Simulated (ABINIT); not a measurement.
Set up this calculation in ABINIT 10.8.3 (patched build), as the native input.

```
Task                : band structure
Functional          : SCAN
Potentials or basis : JTH PAW PBE v2.0
Cutoff              : 653 eV
k mesh              : 9 × 9 × 9
Occupations         : fermi-dirac, width 0.05 eV
Spin                : no spin polarisation
Fine-grid cutoff    : 1251.72 eV
```

ZrS:

```
CELL_PARAMETERS angstrom
0.00000 2.62500 2.62500
2.62500 0.00000 2.62500
2.62500 2.62500 0.00000
ATOMIC_POSITIONS crystal
Zr 0.00000 0.00000 0.00000
S 0.50000 0.50000 0.50000
```

These files were run (other wordings do the same):

run.abi

```
# Datasets: ground state, then fixed potential
ndtset 2

# Pseudopotentials
pp_dirpath "./"
pseudos "Zr.GGA_PBE-JTH.xml, S.GGA_PBE-JTH.xml"

# Structure
acell 3*1.0 Angstrom
rprim
     0.0000000000     2.6250000000     2.6250000000
     2.6250000000     0.0000000000     2.6250000000
     2.6250000000     2.6250000000     0.0000000000
ntypat 2
znucl 40 16
natom 2
typat 1 2
xred
     0.0000000000     0.0000000000     0.0000000000
     0.5000000000     0.5000000000     0.5000000000

# Plane-wave basis
ecut 24.0
pawecutdg 46.0

# Exchange and correlation
ixc -263267
usekden 1
pawxcdev 0

# Bands and occupations
occopt 3
tsmear 0.00183747

# SCF cycle
nstep 100

# Output
iomode 3
prtwf 0
prteig 0
prtebands 0
enunit 1
prtden1 1
prtkden1 1

# Dataset 1
kptopt1 1
ngkpt1 9 9 9
nshiftk1 1
shiftk1 0.0 0.0 0.0
nband1 13
tolvrs1 1.0e-7

# Dataset 2: bands along G-X-W-K-G-L-U-W-L-K
iscf2 -2
getden2 1
getkden2 1
nband2 19
nbdbuf2 4
tolwfr2 1.0e-11
kptopt2 -9
ndivsm2 6
prteig2 1
kptbounds2
     0.0000000000     0.0000000000     0.0000000000
     0.5000000000     0.0000000000     0.5000000000
     0.5000000000     0.2500000000     0.7500000000
     0.3750000000     0.3750000000     0.7500000000
     0.0000000000     0.0000000000     0.0000000000
     0.5000000000     0.5000000000     0.5000000000
     0.6250000000     0.2500000000     0.6250000000
     0.5000000000     0.2500000000     0.7500000000
     0.5000000000     0.5000000000     0.5000000000
     0.3750000000     0.3750000000     0.7500000000
```

Potentials or basis: JTH PAW PBE v2.0.

The run is started by

```console
$ abinit run.abi > log 2>&1
```

Results of the run:

The pressure is -2.9 GPa, the band gap on the k mesh is none (metal or under the smearing width) and the valence electrons inside the program's atomic spheres are Zr 9.04; S 3.68.

Caveat: the PAW data sets were made with another functional, which shifts forces and pressure a little.

Wall time 3.3 min on 1 thread of Arm Neoverse V1, on a shared host, peak memory 0.16 GiB.
